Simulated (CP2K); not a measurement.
# ZrSe2 in CP2K: a series of runs, part 2 of 2

CP2K 2026.2. Earlier steps stand in the parts before.

### 3 Work function, WC

The input, zrse2_workfunction.inp:

```
&GLOBAL
  PROJECT zrse2_workfunction
  RUN_TYPE ENERGY_FORCE
  PRINT_LEVEL LOW
&END GLOBAL
&FORCE_EVAL
  METHOD QS
  &DFT
    BASIS_SET_FILE_NAME BASIS_MOLOPT_UZH
    POTENTIAL_FILE_NAME POTENTIAL_UZH
    &MGRID
      CUTOFF 700
      REL_CUTOFF 60
      NGRIDS 5
    &END MGRID
    &QS
      METHOD GPW
      EPS_DEFAULT 1.0E-9
    &END QS
    &KPOINTS
      SCHEME MONKHORST-PACK 6 6 1
      GAMMA_CENTERED T
      SYMMETRY T
      SYMMETRY_BACKEND SPGLIB
    &END KPOINTS
    &SCF
      SCF_GUESS ATOMIC
      EPS_SCF 1.0E-6
      MAX_SCF 100
      ADDED_MOS 24
      CHOLESKY OFF
      EPS_EIGVAL 1.0E-7
      &DIAGONALIZATION ON
        ALGORITHM STANDARD
      &END DIAGONALIZATION
      &MIXING ON
        METHOD BROYDEN_MIXING
        ALPHA 0.2
        BETA 1.5
        NBUFFER 8
      &END MIXING
      &SMEAR ON
        METHOD FERMI_DIRAC
        ELECTRONIC_TEMPERATURE 580.23
      &END SMEAR
    &END SCF
    &XC
      &XC_FUNCTIONAL
        &GGA_X_WC
        &END GGA_X_WC
        &GGA_C_PBE
        &END GGA_C_PBE
      &END XC_FUNCTIONAL
    &END XC
    &PRINT
      &KPOINTS ON
      &END KPOINTS
      &MULLIKEN ON
      &END MULLIKEN
      &MO ON
        ENERGIES T
        OCCUPATION_NUMBERS T
        &EACH
          QS_SCF 0
        &END EACH
        ADD_LAST NUMERIC
      &END MO
      &E_DENSITY_CUBE ON
        STRIDE 1
      &END E_DENSITY_CUBE
      &V_HARTREE_CUBE ON
        STRIDE 1
      &END V_HARTREE_CUBE
      &ELF_CUBE ON
        STRIDE 1
      &END ELF_CUBE
    &END PRINT
  &END DFT
  &SUBSYS
    &CELL
      A 3.7979980585 0.0000000000 0.0000000000
      B -1.8989990293 3.2891628023 0.0000000000
      C 0.0000000000 0.0000000000 24.2880000000
      PERIODIC XYZ
    &END CELL
    &COORD
      SCALED
      Se  0.6666666667 0.3333333334 0.3087944664
      Zr  0.0000000000 0.0000000000 0.3725296443
      Se  0.3333333333 0.6666666666 0.4362648221
      Se  0.6666666667 0.3333333334 0.5637351779
      Zr  0.0000000000 0.0000000000 0.6274703557
      Se  0.3333333333 0.6666666666 0.6912055336
    &END COORD
    &KIND Se
      BASIS_SET DZVP-MOLOPT-PBE-GTH-q6
      POTENTIAL GTH-PBE-q6
    &END KIND
    &KIND Zr
      BASIS_SET DZVP-MOLOPT-PBE-GTH-q12
      POTENTIAL GTH-PBE-q12
    &END KIND
    &PRINT
      &ATOMIC_COORDINATES ON
      &END ATOMIC_COORDINATES
      &CELL ON
      &END CELL
    &END PRINT
  &END SUBSYS
  &PRINT
    &FORCES ON
    &END FORCES
  &END PRINT
&END FORCE_EVAL
```

Potentials or basis: POTENTIAL_UZH Se GTH-PBE-q6, Zr GTH-PBE-q12; DZVP-MOLOPT-PBE-GTH basis.

Launch:

```bash
$ OMP_NUM_THREADS=1 mpirun -n 4 cp2k.psmp -i zrse2_workfunction.inp -o zrse2_workfunction.out
```

zrse2_workfunction.out:

```text

 CP2K| version string:                                       CP2K version 2026.2
 CP2K| Input file name                                    zrse2_workfunction.inp

 GLOBAL| Force Environment number                                              1
 GLOBAL| Basis set file name                                    BASIS_MOLOPT_UZH
 GLOBAL| Potential file name                                       POTENTIAL_UZH
 GLOBAL| MM Potential file name                                     MM_POTENTIAL
 GLOBAL| Coordinate file name                                      __STD_INPUT__
 GLOBAL| Method name                                                        CP2K
 GLOBAL| Project name                                         zrse2_workfunction
 GLOBAL| Run type                                                   ENERGY_FORCE
 GLOBAL| FFT library                                                       FFTW3
 GLOBAL| Diagonalization library                                       ScaLAPACK
 GLOBAL| Cholesky decomposition library                                ScaLAPACK
 GLOBAL| DGEMM library                                                      BLAS
 GLOBAL| Direct generalized diagonalization requested                          F
 GLOBAL| Matrix multiplication library                                 ScaLAPACK
 GLOBAL| Global print level                                                  LOW
 GLOBAL| Total number of message passing processes                             4
 GLOBAL| Number of threads for this process                                    1
 GLOBAL| CPU model name                          Intel(R) Xeon(R) Platinum 8488C

 CELL| Volume [angstrom^3]:                                           303.411378
 CELL| Vector a [angstrom]:       3.798     0.000     0.000   |a| =     3.797998
 CELL| Vector b [angstrom]:      -1.899     3.289     0.000   |b| =     3.797998
[... 218 lines left out ...]
 MO|      5              -1.005698             -27.366443               2.000000
 MO|      6              -1.005697             -27.366417               2.000000
[... 310 lines left out ...]
 MO|     47               0.465434              12.665112               0.000000
 MO|     48               0.484916              13.195230               0.000000
 MO| Sum:                                                              48.025362
 MO| E(Fermi):            0.004656 a.u.          0.126705 eV

 The electron density is written in Cube    file format to the file:

 zrse2_workfunction-ELECTRON_DENSITY-1_0.cube

 !-----------------------------------------------------------------------------!
                     Mulliken Population Analysis

 #  Atom  Element  Kind  Atomic population                           Net charge
       1     Se       1          5.874175                              0.125825
       2     Zr       2         12.210491                             -0.210491
       3     Se       1          5.915334                              0.084666
       4     Se       1          5.915335                              0.084665
       5     Zr       2         12.210491                             -0.210491
       6     Se       1          5.874174                              0.125826
 # Total charge                             48.000000                 -0.000000

 !-----------------------------------------------------------------------------!

               ----- ELF is computed on the real space grid -----

 ELF is written in Cube    file format to the file:

 zrse2_workfunction-ELF_S1-1_0.cube

 ENERGY| Total FORCE_EVAL ( QS ) energy [hartree]           -131.166616470897907

 FORCES| Atomic forces [hartree/bohr]
 FORCES|   Atom     x               y               z               |f|
 FORCES|      1 -4.38864665E-09 -3.27712367E-08 -5.97404982E-03   5.97404982E-03
 FORCES|      2  7.62758169E-09  9.23090126E-09  1.56584305E-07   1.57041505E-07
 FORCES|      3 -2.67967139E-09  8.28550751E-08  6.51605090E-03   6.51605090E-03
 FORCES|      4 -3.28269971E-09 -7.14435269E-08 -6.51605934E-03   6.51605934E-03
 FORCES|      5  4.45175500E-09 -4.86360172E-08 -1.38545143E-07   1.46901453E-07
 FORCES|      6 -1.70843225E-09  6.07161207E-08  5.97404022E-03   5.97404022E-03
 FORCES| Sum     1.98866792E-11 -4.86838091E-11  7.88431993E-12
 FORCES| Total atomic force                                       5.31766470E-11
```

Wall time 40 s (4 MPI ranks of Intel Xeon Platinum 8488C (Sapphire Rapids), shared host).

Results:

* Free energy: -3569.2251 eV
* Largest force: 0.335 eV/Å
* Band gap on the k mesh: 0.43 eV, indirect (least direct gap 1.05 eV)
* Mulliken charges: Se +0.13, +0.08; Zr -0.21 e
* Work function: 5.54 eV
* Work function of the upper face: 5.54 eV
* Work function of the lower face: 5.54 eV

Forces in eV/Å, atoms in the order of the input:
```
Se   0.000  0.000 -0.307
Zr   0.000  0.000  0.000
Se   0.000  0.000  0.335
Se   0.000  0.000 -0.335
Zr   0.000  0.000  0.000
Se   0.000  0.000  0.307
```

Levels at points of the mesh, in eV from the valence-band top:
```tsv
k point	band 21	band 22	band 23	band 24	band 25	band 26	band 27	band 28
(0.00, 0.00, 0.00)	-0.08	-0.08	0.00	0.00	1.05	1.05	1.06	1.06
(0.00, 0.50, 0.00)	-1.75	-1.20	-1.17	-1.04	0.43	0.53	2.61	2.61
```

Caveat: Mulliken charges move with the basis; with a gap the Fermi level, and so the work function, lies anywhere in the gap; the potentials were made for another functional, which shifts forces and pressure; the basis of atomic orbitals isn't converged, which shifts pressures, moduli and gaps.

### 4 Work function, M06-L

Changes to zrse2_workfunction.inp since step 3:

```diff
@@ -48,6 +48,6 @@
       &XC_FUNCTIONAL
-        &GGA_X_WC
-        &END GGA_X_WC
-        &GGA_C_PBE
-        &END GGA_C_PBE
+        &MGGA_X_M06_L
+        &END MGGA_X_M06_L
+        &MGGA_C_M06_L
+        &END MGGA_C_M06_L
       &END XC_FUNCTIONAL
@@ -68,9 +68,9 @@
       &E_DENSITY_CUBE ON
-        STRIDE 1
+        STRIDE 2
       &END E_DENSITY_CUBE
       &V_HARTREE_CUBE ON
-        STRIDE 1
+        STRIDE 2
       &END V_HARTREE_CUBE
       &ELF_CUBE ON
-        STRIDE 1
+        STRIDE 2
       &END ELF_CUBE
```

Potentials or basis: POTENTIAL_UZH Se GTH-PBE-q6, Zr GTH-PBE-q12; DZVP-MOLOPT-PBE-GTH basis.

Launch:

```bash
$ OMP_NUM_THREADS=1 mpirun -n 4 cp2k.psmp -i zrse2_workfunction.inp -o zrse2_workfunction.out
```

zrse2_workfunction.out:

```text

 CP2K| version string:                                       CP2K version 2026.2
 CP2K| Input file name                                    zrse2_workfunction.inp

 GLOBAL| Force Environment number                                              1
 GLOBAL| Basis set file name                                    BASIS_MOLOPT_UZH
 GLOBAL| Potential file name                                       POTENTIAL_UZH
 GLOBAL| MM Potential file name                                     MM_POTENTIAL
 GLOBAL| Coordinate file name                                      __STD_INPUT__
 GLOBAL| Method name                                                        CP2K
 GLOBAL| Project name                                         zrse2_workfunction
 GLOBAL| Run type                                                   ENERGY_FORCE
 GLOBAL| FFT library                                                       FFTW3
 GLOBAL| Diagonalization library                                       ScaLAPACK
 GLOBAL| Cholesky decomposition library                                ScaLAPACK
 GLOBAL| DGEMM library                                                      BLAS
 GLOBAL| Direct generalized diagonalization requested                          F
 GLOBAL| Matrix multiplication library                                 ScaLAPACK
 GLOBAL| Global print level                                                  LOW
 GLOBAL| Total number of message passing processes                             4
 GLOBAL| Number of threads for this process                                    1
 GLOBAL| CPU model name                          Intel(R) Xeon(R) Platinum 8488C

 CELL| Volume [angstrom^3]:                                           303.411378
 CELL| Vector a [angstrom]:       3.798     0.000     0.000   |a| =     3.797998
 CELL| Vector b [angstrom]:      -1.899     3.289     0.000   |b| =     3.797998
 CELL| Vector c [angstrom]:       0.000     0.000    24.288   |c| =    24.288000
 CELL| Angle (b,c), alpha [degree]:                                    90.000000
 CELL| Angle (a,c), beta  [degree]:                                    90.000000
 CELL| Angle (a,b), gamma [degree]:                                   120.000000
 CELL| Numerically orthorhombic:                                              NO
 CELL| Periodicity                                                           XYZ

 CELL_REF| Volume [angstrom^3]:                                       303.411378
 CELL_REF| Vector a [angstrom     3.798     0.000     0.000   |a| =     3.797998
 CELL_REF| Vector b [angstrom    -1.899     3.289     0.000   |b| =     3.797998
 CELL_REF| Vector c [angstrom     0.000     0.000    24.288   |c| =    24.288000
[... 148 lines left out ...]
  Total energy:                                              -131.25743823629858
  Total energy (extrapolated to T->0):                       -131.25743710450919

 MO| EIGENVALUES AND OCCUPATION NUMBERS FOR K POINT 1
 MO|
 MO|  Index      Eigenvalue [a.u.]        Eigenvalue [eV]             Occupation
 MO|      1              -1.878317             -51.111617               2.000000
 MO|      2              -1.878317             -51.111616               2.000000
 MO|      3              -1.052921             -28.651442               2.000000
 MO|      4              -1.052921             -28.651441               2.000000
 MO|      5              -1.052918             -28.651358               2.000000
 MO|      6              -1.052918             -28.651357               2.000000
[... 40 lines left out ...]
 MO|     47               0.441643              12.017716               0.000000
 MO|     48               0.452960              12.325657               0.000000
 MO| Sum:                                                              48.000000
 MO| E(Fermi):            0.005611 a.u.          0.152690 eV
 MO| Band gap:            0.142758 a.u.          3.884632 eV

 MO| EIGENVALUES AND OCCUPATION NUMBERS FOR K POINT 2
 MO|
 MO|  Index      Eigenvalue [a.u.]        Eigenvalue [eV]             Occupation
 MO|      1              -1.878374             -51.113153               2.000000
 MO|      2              -1.878374             -51.113150               2.000000
 MO|      3              -1.054171             -28.685441               2.000000
 MO|      4              -1.054169             -28.685403               2.000000
 MO|      5              -1.051317             -28.607803               2.000000
 MO|      6              -1.051315             -28.607740               2.000000
[... 310 lines left out ...]
 MO|     47               0.487656              13.269798               0.000000
 MO|     48               0.503468              13.700048               0.000000
 MO| Sum:                                                              48.000780
 MO| E(Fermi):            0.005611 a.u.          0.152690 eV

 The electron density is written in Cube    file format to the file:

 zrse2_workfunction-ELECTRON_DENSITY-1_0.cube

 !-----------------------------------------------------------------------------!
                     Mulliken Population Analysis

 #  Atom  Element  Kind  Atomic population                           Net charge
       1     Se       1          6.009444                             -0.009444
       2     Zr       2         11.946102                              0.053898
       3     Se       1          6.044454                             -0.044454
       4     Se       1          6.044455                             -0.044455
       5     Zr       2         11.946102                              0.053898
       6     Se       1          6.009443                             -0.009443
 # Total charge                             48.000000                  0.000000

 !-----------------------------------------------------------------------------!

               ----- ELF is computed on the real space grid -----

 ELF is written in Cube    file format to the file:

 zrse2_workfunction-ELF_S1-1_0.cube

 ENERGY| Total FORCE_EVAL ( QS ) energy [hartree]           -131.257434074152428

 FORCES| Atomic forces [hartree/bohr]
 FORCES|   Atom     x               y               z               |f|
 FORCES|      1 -5.99896077E-09 -3.23534044E-08 -1.16741837E-02   1.16741837E-02
 FORCES|      2  5.45629676E-09  7.62261850E-09  1.62017254E-04   1.62017254E-04
 FORCES|      3  9.95770677E-11  7.79413165E-08  1.17111106E-02   1.17111106E-02
 FORCES|      4 -4.94747154E-09 -6.66015530E-08 -1.17111118E-02   1.17111118E-02
 FORCES|      5  4.25992620E-09 -4.60653129E-08 -1.62010105E-04   1.62010112E-04
 FORCES|      6  9.30460538E-10  5.99196628E-08  1.16741777E-02   1.16741777E-02
 FORCES| Sum    -2.00171732E-10  4.63327647E-10 -1.28972083E-10
 FORCES| Total atomic force                                       5.20936684E-10
```

Run time: 2 min. Hardware: 4 MPI ranks of Intel Xeon Platinum 8488C (Sapphire Rapids), shared host.

Results:

```yaml
Free_energy: -3571.6964 eV
Largest_force: 0.602 eV/Å
Band_gap_on_the_k_mesh: 0.78 eV, indirect (least direct gap 1.40 eV)
Mulliken_charges: Se -0.01, -0.04; Zr +0.05 e
Work_function: 5.61 eV
Work_function_of_the_upper_face: 5.61 eV
Work_function_of_the_lower_face: 5.61 eV
```

Forces on the atoms (eV/Å):
```
Se   0.000  0.000 -0.600
Zr   0.000  0.000  0.008
Se   0.000  0.000  0.602
Se   0.000  0.000 -0.602
Zr   0.000  0.000 -0.008
Se   0.000  0.000  0.600
```

Levels at points of the mesh, in eV from the valence-band top:
```csv
k point,band 20,band 21,band 22,band 23,band 24,band 25,band 26,band 27,band 28,band 29
"(0.00, 0.00, 0.00)",-0.50,-0.08,-0.08,0.00,0.00,1.40,1.40,1.41,1.41,2.13
"(0.00, 0.50, 0.00)",-2.50,-1.76,-1.20,-1.19,-1.04,0.78,0.88,2.91,2.92,3.28
```

Caveat: meta-GGAs are noisy in the vacuum on a uniform grid, which can shift empty levels and the work function; Mulliken charges move with the basis; the potentials were made for another functional, which shifts forces and pressure; with a gap the Fermi level, and so the work function, lies anywhere in the gap; the basis of atomic orbitals isn't converged, which shifts pressures, moduli and gaps.

### 5 The runs side by side

| level | gap on the mesh (eV) | largest force (eV/Å) | work function (eV) |
| --- | --- | --- | --- |
| AM05 | 0.43 | 0.32 | 5.46 |
| WC | 0.43 | 0.34 | 5.54 |
| M06-L | 0.78 | 0.60 | 5.61 |

Alike in all rows: task work function; potentials or basis POTENTIAL_UZH Se GTH-PBE-q6, Zr GTH-PBE-q12; DZVP-MOLOPT-PBE-GTH basis; no spin polarisation; cell as given; k mesh 6 × 6 × 1; smearing fermi-dirac 0.05 eV.

Caveats: with a gap the Fermi level, and so the work function, lies anywhere in the gap; the potentials were made for another functional, which shifts forces and pressure; the basis of atomic orbitals isn't converged, which shifts pressures, moduli and gaps; meta-GGAs are noisy in the vacuum on a uniform grid, which can shift empty levels and the work function (some runs).

Total energies depend on the potentials used, so only differences within one code and one set of settings carry meaning.
